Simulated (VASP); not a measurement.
# TiSi (Amm2) in VASP: further runs

The runs below take TiSi through single point, with LDA, HSE(alpha, omega), PBE.

Program: VASP 6.6.1. These are calculated values, not measurements. Logs are shortened: lines on timing, memory, paths and dates and some standing lists are left out, and cuts for length are marked.

## 1. Starting point

Symmetry: Amm2, No. 38, orthorhombic system. The conventional cell has a = 3.799 Å, b = 3.613 Å, c = 4.279 Å, α = 90.00°, β = 90.00°, γ = 90.00°. Around Ti (site symmetry mm2) lie 8 Si at 2.62 to 2.90 Å and 4 Ti at 2.80 Å. Si (site symmetry mm2) has 8 Ti at 2.62 to 2.90 Å and 4 Si at 2.80 Å as nearest neighbours.

The cell comes from a database or a generator and needn't be the stable form of this composition.

## 2. Single point, LDA

Contents of INCAR:

```
  ADDGRID = False
  ALGO = Normal
  EDIFF = 1E-6
  ENCUT = 600
  GGA = CA
  ISIF = 2
  ISMEAR = 0
  LASPH = True
  LCHARG = False
  LREAL = False
  LWAVE = False
  NELM = 100
  PREC = Accurate
  SIGMA = 0.05
```

Contents of KPOINTS:

```
k-points
0
Gamma
  6 8 8
```

Contents of POSCAR:

```
TiSi
1.0
    3.7989490000      0.0000000000      0.0000000000
    0.0000000000      1.8066970000      2.1394810000
    0.0000000000     -1.8066970000      2.1394810000
Ti Si
1 1
Direct
    0.0000000000      0.0448360000      0.0448360000
    0.5000000000      0.5566640000      0.5566640000
```

Potentials or basis: VASP PAW LDA potentials, release 64 (Ti_sv, Si).

On the command line:

```sh
> cat potpaw_LDA.64/Ti_sv/POTCAR potpaw_LDA.64/Si/POTCAR > POTCAR
> mpirun -np 1 vasp_std > vasp.out
```

OUTCAR:

```text
EDIFF = 1E-6
   ENCUT = 600
   GGA = CA
   ISIF = 2
   ISMEAR = 0
   LASPH = True
   LREAL = False
   NELM = 100
   PREC = Accurate

 Found     84 irreducible k-points:

 Following reciprocal coordinates:
            Coordinates               Weight
  0.000000  0.000000  0.000000      1.000000
  0.166667  0.000000  0.000000      2.000000
  0.333333  0.000000  0.000000      2.000000
  0.500000  0.000000  0.000000      1.000000
  0.000000  0.125000 -0.000000      4.000000
  0.166667  0.125000 -0.000000      8.000000
   k-points           NKPTS =     84   k-points in BZ     NKDIM =     84   number of bands    NBANDS=     12
   number of dos      NEDOS =    301   number of ions     NIONS =      2
   total plane-waves  NPLWV =  17280
   dimension x,y,z NGX =    30 NGY =   24 NGZ =   24
   dimension x,y,z NGXF=    60 NGYF=   48 NGZF=   48
   ions per type =               1   1
   NGX,Y,Z   is equivalent  to a cutoff of  13.13, 14.25, 14.25 a.u.
   NGXF,Y,Z  is equivalent  to a cutoff of  26.26, 28.50, 28.50 a.u.
 SYSTEM =  unknown system
   PREC   = accura    normal or accurate (medium, high low for compatibility)
   ISTART =      0    job   : 0-new  1-cont  2-samecut
   ICHARG =      2    charge: 1-file 2-atom 10-const
   ISPIN  =      1    spin polarized calculation?
   LNONCOLLINEAR =      F non collinear calculations
   LSORBIT =      F    spin-orbit coupling
   LASPH  =      T    aspherical Exc in radial PAW
   ENCUT  =  600.0 eV  44.10 Ry    6.64 a.u.   7.59  5.59  5.59*2*pi/ulx,y,z
   NELM   =    100;   NELMIN=  2; NELMDL= -5     # of ELM steps
   EDIFF  = 0.1E-05   stopping-criterion for ELM
   LREAL  =      F    real-space projection
   EDIFFG = 0.1E-04   stopping-criterion for IOM
   NSW    =      0    number of steps for IOM
   IBRION =     -1    ionic relax: 0-MD 1-quasi-New 2-CG
   NFREE  =      0    steps in history (QN), initial steepest desc. (CG)
   ISIF   =      2    stress and relaxation
   ISYM   =      2    0-nonsym 1-usesym 2-fastsym
   POTIM  = 0.5000    time-step for ionic-motion
   TEBEG  =    0.0;   TEEND  =   0.0 temperature during run
   PSTRESS=    0.0 pullay stress
   NELECT =      16.0000    total number of electrons
   NUPDOWN=      -1.0000    fix difference up-down
   EMIN   =  10.00;   EMAX   =-10.00  energy-range for DOS
   EFERMI =   0.00;   METHOD = LEGACY
   ISMEAR =     0;   SIGMA  =   0.05  broadening in eV -4-tet -1-fermi 0-gaus
   EFERMI_NEDOS =   21; number of points for ismear=-14 and -15
   IALGO  =     38    algorithm
   IMIX   =      4    mixing-type and parameters
     AMIX     =   0.40;   BMIX     =  1.00
     AMIX_MAG =   1.60;   BMIX_MAG =  1.00
  volume/ion in A,a.u.               =      14.68        99.10
  Fermi-wavevector in a.u.,A,eV,Ry     =   1.337065  2.526686 24.323706  1.787742
  Thomas-Fermi vector in A             =   2.465642
   LORBIT       =      0    0 simple, 1 ext, 2 COOP (PROOUT), +10 PAW based schemes
   GGA     = CA    functional components
   LHFCALC =     F    Hartree Fock is set to
   AEXX    =    0.0000 exact exchange contribution
   IVDW    =     0    specifies the selected vdW correction
   LEPSILON=     F    determine dielectric tensor
   LRPA    =     F    only Hartree local field effects (RPA)
 non-spin polarized calculation
 Gauss-broadening in eV      SIGMA  =   0.05
  energy-cutoff  :      600.00
  volume of cell :       29.37
 maximum number of plane-waves:      1005
   NGX = 15   NGY = 11   NGZ = 11

 number of electron      16.0000003 magnetization

 Free energy of the ion-electron system (eV)
  ---------------------------------------------------
  ext. energy  EPLUGINS =         0.00000000
  ---------------------------------------------------
  free energy    TOTEN  =       -15.71124765 eV

  energy without entropy =      -15.70861653  energy(sigma->0) =      -15.70993209

 E-fermi :   9.8932     XC(G=0): -11.9089

 val. band max:        9.8924956446   @ k =   0.3333   0.2500   0.2500
 cond. band min:       9.9107245929   @ k =   0.5000   0.1250  -0.0000
 fundamental gap:      0.0182289483
 Fermi energy:         9.8931567370

 k-point     1 :       0.0000    0.0000    0.0000
  band No.  band energies     occupation
      1     -46.1205      2.00000
      2     -22.9159      2.00000
      3     -22.4940      2.00000
      4     -22.3981      2.00000
      5      -1.6827      2.00000
      6       7.5427      2.00000
      7       8.3686      2.00000
      8       8.8301      2.00000
      9      11.4984      0.00000
     10      12.1805      0.00000
     11      12.6467      0.00000
     12      15.0075      0.00000

 k-point     2 :       0.1667    0.0000    0.0000
  band No.  band energies     occupation
      1     -46.1200      2.00000
      2     -22.9271      2.00000
      3     -22.4935      2.00000
      4     -22.3977      2.00000
      5      -1.4236      2.00000
      6       6.1026      2.00000
      7       8.8993      2.00000
      8       9.3531      2.00000
      9      11.1483      0.00000
     10      11.9982      0.00000
     11      12.6682      0.00000
     12      15.7318      0.00000

 k-point     3 :       0.3333    0.0000    0.0000
  band No.  band energies     occupation
      1     -46.1190      2.00000
      2     -22.9494      2.00000
      3     -22.4926      2.00000
      4     -22.3969      2.00000
      5      -0.7739      2.00000
      6       4.3739      2.00000
      7       9.0464      2.00000
      8      10.1609      0.00000
      9      10.6396      0.00000
     10      11.6963      0.00000
     11      12.7114      0.00000
     12      17.1809      0.00000

 k-point     4 :       0.5000    0.0000    0.0000
  band No.  band energies     occupation
      1     -46.1185      2.00000
      2     -22.9604      2.00000
      3     -22.4921      2.00000
      4     -22.3965      2.00000
      5      -0.3222      2.00000
      6       3.5342      2.00000
      7       9.1247      2.00000
      8      10.4368      0.00000
      9      10.4671      0.00000
     10      11.5664      0.00000
     11      12.7353      0.00000
     12      16.9842      0.00000

 k-point     5 :       0.0000    0.1250   -0.0000
  band No.  band energies     occupation
      1     -46.1102      2.00000
      2     -22.9055      2.00000
      3     -22.5475      2.00000
      4     -22.4227      2.00000
      5      -1.3717      2.00000
      6       7.7730      2.00000
      7       8.1356      2.00000
      8       8.7838      2.00000
      9      11.7816      0.00000
     10      12.2674      0.00000
     11      12.3339      0.00000
     12      13.5096      0.00000

 k-point     6 :       0.1667    0.1250   -0.0000
  band No.  band energies     occupation
      1     -46.1097      2.00000
      2     -22.9163      2.00000
      3     -22.5468      2.00000
      4     -22.4222      2.00000
      5      -1.1259      2.00000
      6       6.3033      2.00000
      7       8.8395      2.00000
      8       9.1287      2.00000
      9      11.3918      0.00000
     10      11.9224      0.00000
     11      12.4068      0.00000
     12      14.1668      0.00000

 [... further k-points ...]

------------------------ aborting loop because EDIFF is reached ----------------------------------------

  FORCE on cell =-STRESS in cart. coord.  units (eV):
  Direction    XX          YY          ZZ          XY          YZ          ZX
  --------------------------------------------------------------------------------------
  -------------------------------------------------------------------------------------
  Total       -1.2896922     -1.1978656     -1.7191264      0.0000000      0.0000000      0.0000000
  in kB      -70.3573425    -65.3478729    -93.7845253      0.0000000      0.0000000      0.0000000
  external PRESSURE =     -76.4965802 kB  Pullay stress =       0.0000000 kB

 VOLUME and BASIS-vectors are now :
 -----------------------------------------------------------------------------
  energy-cutoff  :      600.00
  volume of cell :       29.37
      direct lattice vectors                 reciprocal lattice vectors
     3.798949000  0.000000000  0.000000000     0.263230699  0.000000000  0.000000000
     0.000000000  1.806697000  2.139481000     0.000000000  0.276748121  0.233701538
     0.000000000 -1.806697000  2.139481000     0.000000000 -0.276748121  0.233701538

 POSITION                                       TOTAL-FORCE (eV/Angst)
 -----------------------------------------------------------------------------------
      0.00000      0.00000      0.19185         0.000000      0.000000      0.020090
      1.89947      0.00000      2.38194         0.000000      0.000000     -0.020090
 -----------------------------------------------------------------------------------
    total drift:                               -0.000000      0.000000     -0.000165

  FREE ENERGIE OF THE ION-ELECTRON SYSTEM (eV)
  ---------------------------------------------------
  free  energy   TOTEN  =       -15.7112476472 eV

  energy  without entropy=      -15.7086165251  energy(sigma->0) =      -15.70993209
```

Run time: 21 s. Hardware: 1 thread of AMD EPYC 7R43 (Zen 3), shared host; peak memory 0.12 GiB.

These settings aren't checked as converged: the numbers below hold their error.

Results:

* Free energy: -15.7112 eV
* Pressure: -7.6 GPa
* Largest force: 0.020 eV/Å
* Band gap on the k mesh: none (metal or under the smearing width)

## 3. Single point, LDA

INCAR, as its differences from that of step 2:

```diff
@@ -3,3 +3,3 @@
   EDIFF = 1E-6
-  ENCUT = 600
+  ENCUT = 500
   GGA = CA
```

Contents of KPOINTS:

```
k-points
0
Gamma
  7 10 10
```

POSCAR is that of step 2.

Potentials or basis: VASP PAW LDA potentials, release 64 (Ti_sv, Si).

On the command line:

```sh
> cat potpaw_LDA.64/Ti_sv/POTCAR potpaw_LDA.64/Si/POTCAR > POTCAR
> mpirun -np 1 vasp_std > vasp.out
```

Wall time 25 s (1 thread of AMD EPYC 7R43 (Zen 3), shared host); peak memory 0.12 GiB.

The run converged, but some of its settings lie outside the range that counts as converged, so its numbers aren't taken as properties of the crystal.

What came out:

| Item | Value |
| --- | --- |
| Free energy | -15.7239 eV |
| Pressure | -7.9 GPa |
| Largest force | 0.035 eV/Å |
| Band gap on the k mesh | none (metal or under the smearing width) |

## 4. Single point, HSE(alpha, omega)

POSCAR is that of step 3.

Contents of INCAR.step1:

```
PREC = Accurate ; ENCUT = 520
EDIFF = 1E-5 ; ISMEAR = -1
SIGMA = 0.05 ; LREAL = F
LASPH = T ; NELM = 100
ALGO = Normal ; ISIF = 2
LWAVE = T ; GGA = PE
```

Contents of INCAR.step2:

```
PREC = Accurate ; ENCUT = 520
EDIFF = 1E-6 ; ISMEAR = -1
SIGMA = 0.05 ; LREAL = F
LASPH = T ; NELM = 100
ALGO = Normal ; ISIF = 2
LWAVE = F ; LCHARG = F
GGA = PE ; LHFCALC = T
HFSCREEN = 0.1 ; AEXX = 0.25
PRECFOCK = Fast ; ISTART = 1
```

Contents of KPOINTS:

```
regular mesh
0
Gamma
  4 5 5
```

Potentials or basis: VASP PAW PBE potentials, release 64 (Ti_sv, Si).

On the command line:

```sh
> cat potpaw_PBE.64/Ti_sv/POTCAR potpaw_PBE.64/Si/POTCAR > POTCAR
> cp INCAR.step1 INCAR
> mpirun -np 1 vasp_std > vasp.out
> cp INCAR.step2 INCAR
> mpirun -np 1 vasp_std > vasp.out
```

It took 5.6 min on 1 thread of Intel Xeon Platinum 8375C at 2.90GHz (Ice Lake), shared host; peak memory 0.25 GiB.

The run converged. Its results:

```yaml
Free_energy: -17.5852 eV
Pressure: -2.4 GPa
Largest_force: 0.044 eV/Å
Band_gap_on_the_k_mesh: none (metal or under the smearing width)
```

Forces in eV/Å, atoms in the order of the input:
```
Ti   0.000  0.000  0.044
Si   0.000  0.000 -0.044
```

Stress tensor (GPa, compression positive):
```
-6.90  0.00  0.00
 0.00 -4.31  0.00
 0.00  0.00  3.92
```

Levels at points of the mesh, in eV from the Fermi level:
| k point | band 6 | band 7 | band 8 | band 9 | band 10 | band 11 |
| --- | --- | --- | --- | --- | --- | --- |
| (0.00, 0.00, 0.00) | -2.79 | -2.13 | -1.72 | 2.52 | 3.65 | 4.22 |
| (0.50, 0.00, 0.00) | -7.71 | -1.34 | 1.10 | 1.38 | 2.86 | 4.36 |

Caveat: the k mesh is coarse (spacing up to 0.46 Å⁻¹), so the values aren't converged, least of all with exact exchange; the PAW data sets were made with another functional, which shifts forces and pressure a little.

## 5. Single point, HSE(alpha, omega)

POSCAR is that of step 4.

INCAR.step1 is that of step 4.

INCAR.step2, as its differences from that of step 4:

```diff
@@ -7,3 +7,3 @@
 GGA = PE ; LHFCALC = T
-HFSCREEN = 0.1 ; AEXX = 0.25
+HFSCREEN = 0.15 ; AEXX = 0.25
 PRECFOCK = Fast ; ISTART = 1
```

KPOINTS is that of step 4.

On the command line:

```sh
> cat potpaw_PBE.64/Ti_sv/POTCAR potpaw_PBE.64/Si/POTCAR > POTCAR
> cp INCAR.step1 INCAR
> mpirun -np 1 vasp_std > vasp.out
> cp INCAR.step2 INCAR
> mpirun -np 1 vasp_std > vasp.out
```

It took 5.3 min on 1 thread of Intel Xeon Platinum 8375C at 2.90GHz (Ice Lake), shared host; peak memory 0.25 GiB.

The run converged. Its results:

- Free energy: -17.1944 eV
- Pressure: -2.3 GPa
- Largest force: 0.033 eV/Å
- Band gap on the k mesh: none (metal or under the smearing width)

Forces in eV/Å, atoms in the order of the input:
```
Ti   0.000  0.000  0.033
Si   0.000  0.000 -0.033
```

Stress tensor (GPa, compression positive):
```
-6.59  0.00  0.00
 0.00 -3.94  0.00
 0.00  0.00  3.74
```

Levels at points of the mesh, in eV from the Fermi level:
| k point | band 5 | band 6 | band 7 | band 8 | band 9 | band 10 | band 11 | band 12 |
| --- | --- | --- | --- | --- | --- | --- | --- | --- |
| (0.00, 0.00, 0.00) | -13.34 | -2.74 | -2.08 | -1.65 | 2.40 | 3.52 | 4.10 | 5.91 |
| (0.50, 0.00, 0.00) | -11.79 | -7.63 | -1.28 | 0.99 | 1.25 | 2.74 | 4.24 | 7.78 |

Caveat: the k mesh is coarse (spacing up to 0.46 Å⁻¹), so the values aren't converged, least of all with exact exchange; the PAW data sets were made with another functional, which shifts forces and pressure a little.

## 6. Single point, PBE

Contents of INCAR:

```
SYSTEM = TiSi
ALGO = Normal ; EDIFF = 1E-7
ENCUT = 450 ; GGA = PE
ISIF = 2 ; ISMEAR = 0
LASPH = .TRUE. ; LCHARG = .FALSE.
LREAL = .FALSE. ; LWAVE = .FALSE.
NBANDS = 15 ; NELM = 100
PREC = Accurate ; SIGMA = 0.02
```

Contents of KPOINTS:

```
k-points
0
G
  5 6 6
  0 0 0
```

POSCAR is that of step 5.

Potentials or basis: VASP PAW PBE potentials, release 64 (Ti_sv_GW, Si_GW).

On the command line:

```sh
> cat potpaw_PBE.64/Ti_sv_GW/POTCAR potpaw_PBE.64/Si_GW/POTCAR > POTCAR
> mpirun -np 1 vasp_std > vasp.out
```

It took 15 s on 1 thread of Intel Xeon Platinum 8259CL at 2.50GHz (Skylake/Cascade Lake), shared host; peak memory 0.15 GiB.

Results (log left out):

```
Free energy            : -16.5223 eV
Pressure               : -0.3 GPa
Largest force          : 0.045 eV/Å
Band gap on the k mesh : none (metal or under the smearing width)
```

Forces on the atoms (eV/Å):
```
Ti   0.000  0.000  0.045
Si   0.000  0.000 -0.045
```

Stress tensor (GPa, compression positive):
```
-0.81  0.00  0.00
 0.00  0.57  0.00
 0.00  0.00 -0.51
```

Levels at points of the mesh, in eV from the Fermi level:
```
           k point  band 4  band 5  band 6  band 7  band 8  band 9  band 10  band 11  band 12  band 13
(0.00, 0.00, 0.00)  -32.47  -11.62   -2.27   -1.55   -0.97    1.74     2.47     2.94     5.18     6.04
(0.00, 0.50, 0.00)  -32.49   -7.55   -6.22   -2.73   -0.77    1.84     2.41     4.31     4.90     5.37
(0.00, 0.50, 0.50)  -32.85   -5.77   -3.76   -1.32   -1.19   -0.75    -0.15     3.00     3.19     4.20
```

Caveat: the k mesh is coarse (spacing up to 0.38 Å⁻¹), so the values aren't converged; the cutoff is under 1.25 times the usual one of these potentials, so pressure, stress and relaxed cells hold a basis-set (Pulay) error.

## 7. Overview

```tsv
level	potentials or basis	k mesh	cutoff (eV)	smearing	screening parameter	grid for exact exchange (PRECFOCK)	gap on the mesh (eV)	pressure (GPa)	largest force (eV/Å)
HSE(alpha, omega)	VASP PAW PBE potentials, release 64 (Ti_sv, Si)	4 × 5 × 5	520	fermi-dirac 0.05 eV	0.1	Fast	none	-2.4	0.04
HSE(alpha, omega)	VASP PAW PBE potentials, release 64 (Ti_sv, Si)	4 × 5 × 5	520	fermi-dirac 0.05 eV	0.15	Fast	none	-2.3	0.03
PBE	VASP PAW PBE potentials, release 64 (Ti_sv_GW, Si_GW)	5 × 6 × 6	450	gaussian 0.02 eV	-	-	none	-0.3	0.05
```

Alike in all rows: task single point; no spin polarisation; cell as given; the mesh is coarse, so values aren't converged.

Caveats: all runs use coarse meshes; the PAW data sets were made with another functional, which shifts forces and pressure a little (some runs); the cutoff is under 1.25 times the usual one of these potentials, so pressure, stress and relaxed cells hold a basis-set (Pulay) error (some runs).

Total energies depend on the potentials used, so only differences within one code and one set of settings carry meaning.
